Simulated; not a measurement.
MnSe: the effect of functional

Crystal: MnSe.

```xyz
2
Lattice="0.0000 2.7343 2.7343 2.7343 0.0000 2.7343 2.7343 2.7343 0.0000" Properties=species:S:1:pos:R:3 pbc="T T T"
Se    2.7343    2.7343    2.7343
Mn    0.0000    0.0000    0.0000
```

The cell is a database's computed one.

Alike in all runs:

| Property | Result |
| --- | --- |
| Program | unnamed code |
| Task | band structure |
| Potentials or basis | all-electron LAPW, scalar-relativistic |
| Cutoff | 232 eV (chosen from the basis error) |
| Basis error allowed | 0.001 eV/atom |
| k mesh | 8 × 8 × 8 |
| Occupations | fermi-dirac, width 0.05 eV |
| Spin | collinear spin, ferromagnetic start |
| Starting moments | [0.0, 4.0] μB |

| functional | pressure (GPa) | moment (μB) |
| --- | --- | --- |
| PBEsol | -6.2 | 4.69 |
| LDA | -9.2 | 4.65 |
| r2SCAN | ? | ? |

Question: What does the run with functional r2SCAN give?

Answer: Pressure 0.0 GPa; moment 4.99 μB.

Caveats: a cell with one magnetic atom can't hold antiferromagnetic order, which such compounds often take.

Timing: 3 timed runs behind this (inputs of 2 atoms) needed 15 to 24 s of wall time each, on 2 threads of Intel Xeon 6975P-C (Granite Rapids) or Intel Xeon Platinum 8259CL (Skylake/Cascade Lake). The hosts were shared with other jobs. The program was a development build.
